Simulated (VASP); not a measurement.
Crystal: Al3Ga.

```xyz
8
Lattice="-4.0028 0.0000 -4.0028 0.0000 -4.0028 -4.0028 -4.0028 -4.0028 0.0000" Properties=species:S:1:pos:R:3 pbc="T T T"
Al   -1.9824   -2.0458   -3.9899
Al   -2.0153   -5.9896   -3.9935
Al   -4.0271   -6.0002   -5.9975
Al   -7.9948   -6.0037   -6.0034
Al   -2.0071   -3.9978   -2.0243
Al   -2.0189   -4.0079   -6.0097
Ga   -3.9700   -3.9906   -4.0040
Ga   -4.0038   -7.9922   -4.0028
```

The cell comes from a database or a generator and needn't be the stable form of this composition.

The cell isn't the ideal one: all atoms moved at random, sigma 0.02 Å a component.

* Program: VASP 6.6.1
* Task: relaxation of cell and atoms
* Functional: PBE
* Potentials or basis: VASP PAW PBE potentials, release 64 (Al, Ga_d)
* Cutoff: 600 eV
* k mesh: 6 × 6 × 6
* Occupations: methfessel-paxton, width 0.1 eV
* Spin: no spin polarisation

At the start: pressure 4.0 GPa; volume 16.03 Å³/atom.

Task: Where does the relaxation end?

Result: Over 12 steps the energy falls by 12.3 meV/atom and the volume is 16.87 Å³/atom (+5.2 %); space group Pm-3m (No. 221, to 0.05 Å).

The path:
```csv
step,energy change (eV),largest force (eV/Å),pressure (GPa),volume (Å³)
1,0.0000,0.3365,4.04,128.27
2,-0.0918,0.1427,-0.47,135.93
3,-0.0924,0.1557,-0.15,135.30
4,-0.0924,0.1526,-0.27,135.44
5,-0.0956,0.0962,-0.14,135.25
6,-0.0972,0.0436,-0.01,134.97
7,-0.0972,0.0430,-0.02,134.99
8,-0.0976,0.0337,0.01,134.92
9,-0.0981,0.0264,0.08,134.78
10,-0.0976,0.0485,0.22,134.50
11,-0.0981,0.0281,0.09,134.71
12,-0.0984,0.0167,0.00,134.93
```

Final structure:
```xyz
8
Lattice="-4.0709 -0.0005 -4.0709 -0.0001 -4.0713 -4.0713 -4.0710 -4.0710 -0.0004" Properties=species:S:1:pos:R:3 pbc="T T T"
Al   -2.0313   -2.0414   -4.0682
Al   -2.0405   -6.1025   -4.0718
Al   -4.0776   -6.1083   -6.1098
Al   -8.1375   -6.1070   -6.1051
Al   -6.1054   -4.0691   -6.1016
Al   -6.1083   -4.0743   -2.0422
Ga   -4.0694   -4.0668   -4.0705
Ga   -8.1393   -4.0729   -4.0727
```

Cost: the PBE cell relaxation behind this (8 atoms in its input) took 45 min of wall time on one MPI rank of Intel Xeon Platinum 8559C (Emerald Rapids). Command: `mpirun -np 1 vasp_std > vasp.out`. The host was shared with other jobs.
